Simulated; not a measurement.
# ZrH: response to a shear that moves c along a

A series on ZrH: a shear that moves c along a, +0 to +6 %; the cell is held and the atoms relax. Wanted: energy, stress and any gap along the series.

Program: an electronic-structure code. Level of theory: DFT PBEsol, scalar-relativistic, plane waves, PAW. These are calculated values, not measurements.

2 further runs of the same task are left out: 2 set aside as unsound or not needed.

**1. The system as given**

It takes space group P4_2/mmc (No. 131, tetragonal). Conventional cell: a = 3.190 Å, b = 3.190 Å, c = 4.991 Å, α = 90.00°, β = 90.00°, γ = 90.00°. Around Zr (site symmetry mmm) lie 4 H at 2.03 Å. Around H (site symmetry -4m2) lie 4 Zr at 2.03 Å.

Structure file:

```cif
data_structure
_symmetry_space_group_name_H-M 'P 1'
_symmetry_Int_Tables_number 1
_cell_length_a 3.1903
_cell_length_b 3.1903
_cell_length_c 4.9905
_cell_angle_alpha 90.000
_cell_angle_beta 90.000
_cell_angle_gamma 90.000
_cell_volume 50.79
loop_
_atom_site_label
_atom_site_type_symbol
_atom_site_fract_x
_atom_site_fract_y
_atom_site_fract_z
_atom_site_occupancy
Zr1 Zr 0.00000 0.50000 0.00000 1
Zr2 Zr 0.50000 0.00000 0.50000 1
H1 H 0.00000 0.00000 0.75000 1
H2 H 0.00000 0.00000 0.25000 1
```

This cell was relaxed beforehand with the same method: volume 12.70 Å³/atom, gap on the mesh none (metal).

**2. The unstrained reference**

input.yaml

```yaml
crystal:
  lattice:
    - [3.1902763251, 0.0, 0.0]
    - [0.0, 3.1902763251, 0.0]
    - [0.0, 0.0, 4.990507282]
  atoms:
    - { symbol: Zr, position: [0.0, 0.5, 0.0] }
    - { symbol: Zr, position: [0.5, 0.0, 0.5] }
    - { symbol: H, position: [0.0, 0.0, 0.75] }
    - { symbol: H, position: [0.0, 0.0, 0.25] }
basis:
  ecutwfc: 420
kpoints:
  mp_grid: { grid: [16, 16, 10] }
hamiltonian:
  xc: pbesol
scf:
  occupations: { method: gaussian, width: 0.1 }
output:
  forces: true
  stress: true
  eigenvalues: true
```

Started as:

```sh
$ dft run input.yaml --threads 1 --pin off --max-ram 2560MiB --backend cpu --events-out ev --progress --plain --runs-dir out
```

The program printed, cut to the lines that bear on the results:

```text
Warning: RAYON_NUM_THREADS=1 ignored (pool sized by the plan → 1); use --threads N
[...]
Pseudopotentials: kind: paw
Pseudopotential: Zr, paw, valence charge 12, recommended cutoff 420 eV (normal), Zr.paw
Pseudopotential: H, paw, valence charge 1, recommended cutoff 420 eV (normal), H.paw
Functional definition: PBEsol
[...]
Crystal: 4 atoms, lattice volume = 50.793 Å³
Basis set: ecut = 420 eV, 1001 PW (Γ), exchange–correlation on 48×48×72 points (8 copies of the dense FFT grid, shifted against one another)
Bands: 17, of which v1, the nominal top of the filled ones, is band 13 counted from 1 (12 counted from 0)
Symmetry: 16 space group operations
Space group: P42/mmc (ITA 131), of the structure as read, at distance tolerance 3.7e-5 Å
k-points: 270 of 2560
[...]
SCF iter   1: F=—  HF=-8290.489989 eV  |F-HF|=—  |Δ(HF+E_count)|=         —  Δρ=7.83e-3  dr2=2.49e-2  ethr=1.77e-3  ⟨swp⟩=4.6  Hψ=18962  notcnv=0
[...]
SCF iter   6: F=-8290.482689 eV  HF=-8290.482689 eV  |F-HF|=7.24e-10  |Δ(HF+E_count)|=   4.31e-8  Δρ=2.92e-6  dr2=2.07e-9  ethr=3.85e-10  ⟨swp⟩=4.2  Hψ=16229  notcnv=0
[...]
SCF converged after 6 iterations
Free energy (F): -8290.482689 eV
[...]
E sigma→0 (E₀):  -8290.477931 eV
Entropy (-TS):   -0.009516 eV (-2.379 meV/atom)
Fermi energy:    13.005631 eV
[...]
--- Forces (eV/Å), atoms counted from 1 ---
  atom   1  Zr     0.00000000     0.00000000     0.00000000
  atom   2  Zr     0.00000000     0.00000000     0.00000000
  atom   3  H      0.00000000     0.00000000    -0.00000000
  atom   4  H      0.00000000     0.00000000    -0.00000000
[...]
--- Stress (GPa, compression-positive) ---
        0.063684       0.000000       0.000000
        0.000000       0.063684       0.000000
        0.000000       0.000000       0.056649
  P = ⅓ Tr σ = 0.0613 GPa (0.613 kbar)
--- Band table (eV; the first three rows and the last of 270) ---
  k-point 0: bands = ["-35.7199", "-35.6066", "-14.1633", "-13.5847", "-13.5847", "-13.4109", "-13.3542", "-13.3542", "4.4838", "9.5114", "9.9322", "10.1327", "12.9489", "13.8118", "13.8118", "15.1606", "16.6425"]
[...]
```

Run time: 11 s. Hardware: 1 thread of Arm Neoverse V1, shared host; peak memory 0.46 GiB.

This 4-atom setting of the relaxed crystal is the reference for all strained cells.

**3. The cell strained by +1.0 %**

Changes to input.yaml since step 2:

```diff
@@ -4,3 +4,3 @@
     - [0.0, 3.1902763251, 0.0]
-    - [0.0, 0.0, 4.990507282]
+    - [0.0499050728, 0.0, 4.990507282]
   atoms:
@@ -22 +22,5 @@
   eigenvalues: true
+relax:
+  adjacent_minimum: "off"
+  f_tol: 0.008
+  max_steps: 40
```

Started as:

```sh
$ dft run input.yaml --threads 1 --pin off --max-ram 2560MiB --backend cpu --events-out ev --progress --plain --runs-dir out
```

The program printed, cut to the lines that bear on the results:

```text
Warning: output.stress: scf.convergence.dr2_threshold = 6.4e-8 eV (the default of a walk held to its f_tol) is looser than the 4e-10 eV advised for a printed stress (1e-10 eV for each atom of the cell: 4). What an SCF threshold leaves in a stress goes as its square root, and in the free [...]
Warning: RAYON_NUM_THREADS=1 ignored (pool sized by the plan → 1); use --threads N
[...]
[... 4 set-up lines as earlier in the session ...]
[...]
Crystal: 4 atoms, lattice volume = 50.793 Å³
Basis set: ecut = 420 eV, 1001 PW (Γ), exchange–correlation on 48×48×72 points (8 copies of the dense FFT grid, shifted against one another)
Bands: 17, of which v1, the nominal top of the filled ones, is band 13 counted from 1 (12 counted from 0)
Symmetry: 4 space group operations
Space group: P2/m (ITA 10), of the structure as read, at distance tolerance 3.7e-5 Å
k-points: 738 of 2560
[...]
Fermi energy:    13.005108 eV
[...]
--- Forces (eV/Å), atoms counted from 1 ---
  atom   1  Zr     0.00000000     0.00000000     0.00000000
  atom   2  Zr     0.00000000     0.00000000     0.00000000
  atom   3  H     -0.00098821     0.00000000     0.00004478
  atom   4  H      0.00098821     0.00000000    -0.00004478
[...]
--- Stress (GPa, compression-positive) ---
        0.065178       0.000000      -0.498659
        0.000000       0.050279       0.000000
       -0.498659       0.000000       0.065000
  P = ⅓ Tr σ = 0.0602 GPa (0.602 kbar)
--- Band table (eV; the first three rows and the last of 738) ---
  k-point 0: bands = ["-35.7196", "-35.6062", "-14.1634", "-13.5845", "-13.5841", "-13.4112", "-13.3537", "-13.3534", "4.4842", "9.5116", "9.9324", "10.1331", "12.9451", "13.8113", "13.8158", "15.1619", "16.6434"]
[...]
--- Relaxed structure (3 steps of the walk, 2 accepted, 0 SCFs on fresh bases) ---
  F+E_penalty+E_count = -8290.48190605 eV   max|allowed force component| = 9.882e-4 eV/Å
  atoms:
    - { symbol: Zr, position: [0.0, 0.5, 0.0] }
    - { symbol: Zr, position: [0.5, 0.0, 0.49999999999999994] }
    - { symbol: H, position: [-0.003125737235935821, 0.0, 0.7500153650776825] }
    - { symbol: H, position: [0.003125737235935821, 0.0, 0.24998463492231748] }
```

It took 1.7 min on 1 thread of Arm Neoverse V1, shared host; peak memory 0.77 GiB.

The steps of the relaxation:

| step | E - E(step 1) (eV/cell) | largest force component (eV/Å) |
| --- | --- | --- |
| 1 | 0.0000 | 0.0609 |
| 2 | 0.0004 | 0.0781 |
| 3 | -0.0006 | 0.0010 |

Step 1 is the start. Step 2 was tried and not accepted.

The cell is held at each strain. Atoms start from the nearest strain of the same sign that is done.

**4. The cell strained by +2.0 %**

Changes to input.yaml since step 3:

```diff
@@ -4,3 +4,3 @@
     - [0.0, 3.1902763251, 0.0]
-    - [0.0499050728, 0.0, 4.990507282]
+    - [0.0998101456, 0.0, 4.990507282]
   atoms:
@@ -8,4 +8,4 @@
     - { symbol: Zr, position: [0.5, 0.0, 0.5] }
-    - { symbol: H, position: [0.0, 0.0, 0.75] }
-    - { symbol: H, position: [0.0, 0.0, 0.25] }
+    - { symbol: H, position: [-0.0031257372, 0.0, 0.7500153651] }
+    - { symbol: H, position: [0.0031257372, 0.0, 0.2499846349] }
 basis:
```

Started as:

```sh
$ dft run input.yaml --threads 1 --pin off --max-ram 2560MiB --backend cpu --events-out ev --progress --plain --runs-dir out
```

The program printed, cut to the lines that bear on the results:

```text
Warning: output.stress: scf.convergence.dr2_threshold = 6.4e-8 eV (the default of a walk held to its f_tol) is looser than the 4e-10 eV advised for a printed stress (1e-10 eV for each atom of the cell: 4). What an SCF threshold leaves in a stress goes as its square root, and in the free [...]
Warning: RAYON_NUM_THREADS=1 ignored (pool sized by the plan → 1); use --threads N
[...]
[... 4 set-up lines as earlier in the session ...]
[...]
Crystal: 4 atoms, lattice volume = 50.793 Å³
Basis set: ecut = 420 eV, 1003 PW (Γ), exchange–correlation on 48×48×72 points (8 copies of the dense FFT grid, shifted against one another)
Bands: 17, of which v1, the nominal top of the filled ones, is band 13 counted from 1 (12 counted from 0)
[... 2 set-up lines as earlier in the session ...]
k-points: 738 of 2560
[...]
--- Forces (eV/Å), atoms counted from 1 ---
  atom   1  Zr     0.00000000     0.00000000     0.00000000
  atom   2  Zr     0.00000000     0.00000000     0.00000000
  atom   3  H     -0.00002441     0.00000000     0.00072817
  atom   4  H      0.00002441     0.00000000    -0.00072817
[...]
--- Stress (GPa, compression-positive) ---
        0.072461       0.000000      -0.977481
        0.000000       0.006541       0.000000
       -0.977481       0.000000       0.089708
  P = ⅓ Tr σ = 0.0562 GPa (0.562 kbar)
--- Band table (eV; the first three rows and the last of 738) ---
  k-point 0: bands = ["-35.7186", "-35.6050", "-14.1634", "-13.5838", "-13.5822", "-13.4119", "-13.3523", "-13.3509", "4.4856", "9.5122", "9.9330", "10.1344", "12.9340", "13.8098", "13.8273", "15.1660", "16.6461"]
[...]
--- Relaxed structure (3 steps of the walk, 2 accepted, 0 SCFs on fresh bases) ---
  F+E_penalty+E_count = -8290.47957604 eV   max|allowed force component| = 7.282e-4 eV/Å
  atoms:
    - { symbol: Zr, position: [-4.2480731352362316e-23, 0.5, 1.357830616233214e-21] }
    - { symbol: Zr, position: [0.5, 0.0, 0.49999999999999994] }
    - { symbol: H, position: [-0.0063583676140216115, 0.0, 0.7500433220797567] }
    - { symbol: H, position: [0.006358367614021613, 0.0, 0.2499566779202433] }
```

Wall time 1.8 min (1 thread of Arm Neoverse V1, shared host); peak memory 0.78 GiB.

Step by step:

```
step  E - E(step 1) (eV/cell)  largest force component (eV/Å)
   1                   0.0000                          0.0620
   2                   0.0004                          0.0791
   3                  -0.0006                          0.0007
```

Step 1 is the start. Step 2 was tried and not accepted.

**5. At +3.0 %**

Changes to input.yaml since step 4:

```diff
@@ -4,3 +4,3 @@
     - [0.0, 3.1902763251, 0.0]
-    - [0.0998101456, 0.0, 4.990507282]
+    - [0.1497152185, 0.0, 4.990507282]
   atoms:
@@ -8,4 +8,4 @@
     - { symbol: Zr, position: [0.5, 0.0, 0.5] }
-    - { symbol: H, position: [-0.0031257372, 0.0, 0.7500153651] }
-    - { symbol: H, position: [0.0031257372, 0.0, 0.2499846349] }
+    - { symbol: H, position: [-0.0063583676, 0.0, 0.7500433221] }
+    - { symbol: H, position: [0.0063583676, 0.0, 0.2499566779] }
 basis:
```

Started as:

```sh
$ dft run input.yaml --threads 1 --pin off --max-ram 2560MiB --backend cpu --events-out ev --progress --plain --runs-dir out
```

The program printed, cut to the lines that bear on the results:

```text
Warning: output.stress: scf.convergence.dr2_threshold = 6.4e-8 eV (the default of a walk held to its f_tol) is looser than the 4e-10 eV advised for a printed stress (1e-10 eV for each atom of the cell: 4). What an SCF threshold leaves in a stress goes as its square root, and in the free [...]
Warning: RAYON_NUM_THREADS=1 ignored (pool sized by the plan → 1); use --threads N
[...]
[... 4 set-up lines as earlier in the session ...]
[...]
Crystal: 4 atoms, lattice volume = 50.793 Å³
Basis set: ecut = 420 eV, 1001 PW (Γ), exchange–correlation on 48×48×72 points (8 copies of the dense FFT grid, shifted against one another)
Bands: 17, of which v1, the nominal top of the filled ones, is band 13 counted from 1 (12 counted from 0)
[... 2 set-up lines as earlier in the session ...]
k-points: 738 of 2560
[...]
--- Forces (eV/Å), atoms counted from 1 ---
  atom   1  Zr     0.00000000     0.00000000     0.00000000
  atom   2  Zr     0.00000000     0.00000000     0.00000000
  atom   3  H     -0.00005316     0.00000000     0.00064415
  atom   4  H      0.00005316     0.00000000    -0.00064415
[...]
--- Stress (GPa, compression-positive) ---
        0.078039       0.000000      -1.448823
        0.000000      -0.058507       0.000000
       -1.448823       0.000000       0.129811
  P = ⅓ Tr σ = 0.0498 GPa (0.498 kbar)
--- Band table (eV; the first three rows and the last of 738) ---
  k-point 0: bands = ["-35.7171", "-35.6031", "-14.1635", "-13.5826", "-13.5794", "-13.4128", "-13.3502", "-13.3468", "4.4878", "9.5130", "9.9339", "10.1365", "12.9160", "13.8072", "13.8458", "15.1727", "16.6505"]
[...]
--- Relaxed structure (3 steps of the walk, 2 accepted, 0 SCFs on fresh bases) ---
  F+E_penalty+E_count = -8290.47572431 eV   max|allowed force component| = 6.442e-4 eV/Å
  atoms:
    - { symbol: Zr, position: [1.2744219414221002e-22, 0.5, -2.715661232466428e-21] }
    - { symbol: Zr, position: [0.5, 0.0, 0.49999999999999994] }
    - { symbol: H, position: [-0.009545276700865378, 0.0, 0.7501231277310754] }
    - { symbol: H, position: [0.009545276700865381, 0.0, 0.24987687226892452] }
```

Wall time 1.7 min (1 thread of Arm Neoverse V1, shared host); peak memory 0.78 GiB.

Step by step:

```csv
step,E - E(step 1) (eV/cell),largest force component (eV/Å)
1,0.0000,0.0610
2,0.0004,0.0775
3,-0.0006,0.0006
```

Step 1 is the start. Step 2 was tried and not accepted.

**6. The cell strained by +4.0 %**

Changes to input.yaml since step 5:

```diff
@@ -4,3 +4,3 @@
     - [0.0, 3.1902763251, 0.0]
-    - [0.1497152185, 0.0, 4.990507282]
+    - [0.1996202913, 0.0, 4.990507282]
   atoms:
@@ -8,4 +8,4 @@
     - { symbol: Zr, position: [0.5, 0.0, 0.5] }
-    - { symbol: H, position: [-0.0063583676, 0.0, 0.7500433221] }
-    - { symbol: H, position: [0.0063583676, 0.0, 0.2499566779] }
+    - { symbol: H, position: [-0.0095452767, 0.0, 0.7501231277] }
+    - { symbol: H, position: [0.0095452767, 0.0, 0.2498768723] }
 basis:
```

Started as:

```sh
$ dft run input.yaml --threads 1 --pin off --max-ram 2560MiB --backend cpu --events-out ev --progress --plain --runs-dir out
```

The program printed, cut to the lines that bear on the results:

```text
Warning: output.stress: scf.convergence.dr2_threshold = 6.4e-8 eV (the default of a walk held to its f_tol) is looser than the 4e-10 eV advised for a printed stress (1e-10 eV for each atom of the cell: 4). What an SCF threshold leaves in a stress goes as its square root, and in the free [...]
Warning: RAYON_NUM_THREADS=1 ignored (pool sized by the plan → 1); use --threads N
[...]
[... 4 set-up lines as earlier in the session ...]
[...]
Crystal: 4 atoms, lattice volume = 50.793 Å³
Basis set: ecut = 420 eV, 997 PW (Γ), exchange–correlation on 48×48×72 points (8 copies of the dense FFT grid, shifted against one another)
Bands: 17, of which v1, the nominal top of the filled ones, is band 13 counted from 1 (12 counted from 0)
[... 2 set-up lines as earlier in the session ...]
k-points: 738 of 2560
[...]
Fermi energy:    12.997375 eV
[...]
--- Forces (eV/Å), atoms counted from 1 ---
  atom   1  Zr     0.00000000     0.00000000     0.00000000
  atom   2  Zr     0.00000000     0.00000000     0.00000000
  atom   3  H     -0.00009324     0.00000000     0.00066826
  atom   4  H      0.00009324     0.00000000    -0.00066826
[...]
--- Stress (GPa, compression-positive) ---
        0.086289       0.000000      -1.902784
        0.000000      -0.146656       0.000000
       -1.902784       0.000000       0.182359
  P = ⅓ Tr σ = 0.0407 GPa (0.407 kbar)
--- Band table (eV; the first three rows and the last of 738) ---
  k-point 0: bands = ["-35.7150", "-35.6005", "-14.1637", "-13.5810", "-13.5753", "-13.4139", "-13.3474", "-13.3415", "4.4909", "9.5143", "9.9352", "10.1396", "12.8922", "13.8037", "13.8705", "15.1821", "16.6566"]
[...]
--- Relaxed structure (3 steps of the walk, 2 accepted, 0 SCFs on fresh bases) ---
  F+E_penalty+E_count = -8290.47040904 eV   max|allowed force component| = 6.683e-4 eV/Å
  atoms:
    - { symbol: Zr, position: [1.359383403820382e-19, 0.5, 0.0] }
    - { symbol: Zr, position: [0.5, 0.0, 0.49999999999999994] }
    - { symbol: H, position: [-0.012740534795733248, 0.0, 0.7502346726308119] }
    - { symbol: H, position: [0.012740534795733255, 0.0, 0.249765327369188] }
```

Run time: 1.7 min. Hardware: 1 thread of Arm Neoverse V1, shared host; peak memory 0.78 GiB.

The steps of the relaxation:

| step | E - E(step 1) (eV/cell) | largest force component (eV/Å) |
| --- | --- | --- |
| 1 | 0.0000 | 0.0611 |
| 2 | 0.0004 | 0.0772 |
| 3 | -0.0006 | 0.0007 |

Step 1 is the start. Step 2 was tried and not accepted.

**7. Strain +6.0 %**

Changes to input.yaml since step 6:

```diff
@@ -4,3 +4,3 @@
     - [0.0, 3.1902763251, 0.0]
-    - [0.1996202913, 0.0, 4.990507282]
+    - [0.2994304369, 0.0, 4.990507282]
   atoms:
@@ -8,4 +8,4 @@
     - { symbol: Zr, position: [0.5, 0.0, 0.5] }
-    - { symbol: H, position: [-0.0095452767, 0.0, 0.7501231277] }
-    - { symbol: H, position: [0.0095452767, 0.0, 0.2498768723] }
+    - { symbol: H, position: [-0.0127405348, 0.0, 0.7502346726] }
+    - { symbol: H, position: [0.0127405348, 0.0, 0.2497653274] }
 basis:
```

Started as:

```sh
$ dft run input.yaml --threads 1 --pin off --max-ram 2560MiB --backend cpu --events-out ev --progress --plain --runs-dir out
```

The program printed, cut to the lines that bear on the results:

```text
Warning: output.stress: scf.convergence.dr2_threshold = 6.4e-8 eV (the default of a walk held to its f_tol) is looser than the 4e-10 eV advised for a printed stress (1e-10 eV for each atom of the cell: 4). What an SCF threshold leaves in a stress goes as its square root, and in the free [...]
Warning: RAYON_NUM_THREADS=1 ignored (pool sized by the plan → 1); use --threads N
[...]
[... 4 set-up lines as earlier in the session ...]
[...]
Crystal: 4 atoms, lattice volume = 50.793 Å³
Basis set: ecut = 420 eV, 985 PW (Γ), exchange–correlation on 48×48×72 points (8 copies of the dense FFT grid, shifted against one another)
Bands: 17, of which v1, the nominal top of the filled ones, is band 13 counted from 1 (12 counted from 0)
[... 2 set-up lines as earlier in the session ...]
k-points: 738 of 2560
[...]
Fermi energy:    12.987407 eV
[...]
--- Forces (eV/Å), atoms counted from 1 ---
  atom   1  Zr     0.00000000     0.00000000     0.00000000
  atom   2  Zr     0.00000000     0.00000000     0.00000000
  atom   3  H     -0.00058235     0.00000000     0.00283030
  atom   4  H      0.00058235     0.00000000    -0.00283030
[...]
--- Stress (GPa, compression-positive) ---
        0.121613       0.000000      -2.762124
        0.000000      -0.384886       0.000000
       -2.762124       0.000000       0.304493
  P = ⅓ Tr σ = 0.0137 GPa (0.137 kbar)
--- Band table (eV; the first three rows and the last of 738) ---
  k-point 0: bands = ["-35.7093", "-35.5931", "-14.1642", "-13.5768", "-13.5642", "-13.4156", "-13.3398", "-13.3276", "4.4995", "9.5177", "9.9383", "10.1487", "12.8305", "13.7937", "13.9339", "15.2093", "16.6738"]
[...]
--- Relaxed structure (3 steps of the walk, 2 accepted, 0 SCFs on fresh bases) ---
  F+E_penalty+E_count = -8290.45560715 eV   max|allowed force component| = 2.830e-3 eV/Å
  atoms:
    - { symbol: Zr, position: [0.0, 0.5, 0.0] }
    - { symbol: Zr, position: [0.4999999999999999, 0.0, 0.49999999999999994] }
    - { symbol: H, position: [-0.01913948544107296, 0.0, 0.7504824571731911] }
    - { symbol: H, position: [0.019139485441072968, 0.0, 0.2495175428268088] }
```

It took 1.7 min on 1 thread of Arm Neoverse V1, shared host; peak memory 0.78 GiB.

The steps of the relaxation:

```
step  E - E(step 1) (eV/cell)  largest force component (eV/Å)
   1                   0.0000                          0.1223
   2                   0.0014                          0.1512
   3                  -0.0025                          0.0028
```

Step 1 is the start. Step 2 was tried and not accepted.

**8. All strains together**

Lengths are those of the vectors of the cell that was run; stresses in GPa:

| strain (%) | ΔE (meV/atom) | a (Å) | b (Å) | c (Å) | σxx | σyy | σzz | σyz | σxz | σxy |
| --- | --- | --- | --- | --- | --- | --- | --- | --- | --- | --- |
| +0.0 | 0.0 | 3.190 | 3.190 | 4.991 | 0.06 | 0.06 | 0.06 | 0.00 | 0.00 | 0.00 |
| +1.0 | 0.2 | 3.190 | 3.190 | 4.991 | 0.07 | 0.05 | 0.06 | 0.00 | -0.50 | 0.00 |
| +2.0 | 0.8 | 3.190 | 3.190 | 4.992 | 0.07 | 0.01 | 0.09 | 0.00 | -0.98 | 0.00 |
| +3.0 | 1.8 | 3.190 | 3.190 | 4.993 | 0.08 | -0.06 | 0.13 | 0.00 | -1.45 | 0.00 |
| +4.0 | 3.2 | 3.190 | 3.190 | 4.994 | 0.09 | -0.15 | 0.18 | 0.00 | -1.90 | 0.00 |
| +6.0 | 6.9 | 3.190 | 3.190 | 4.999 | 0.12 | -0.38 | 0.30 | 0.00 | -2.76 | 0.00 |

ΔE is over the unstrained cell. Stress in GPa, positive in compression, on the Cartesian axes of the input. 

**9. Outcome**

| quantity | value |
| --- | --- |
| largest energy cost | 6.9 meV/atom at +6.0 % |
| (1/V) d²E/dε², parabola through all points | 46 GPa |

In words: A parabola through all points has a curvature of 46 GPa, a rough value of the shear constant of this plane and direction.
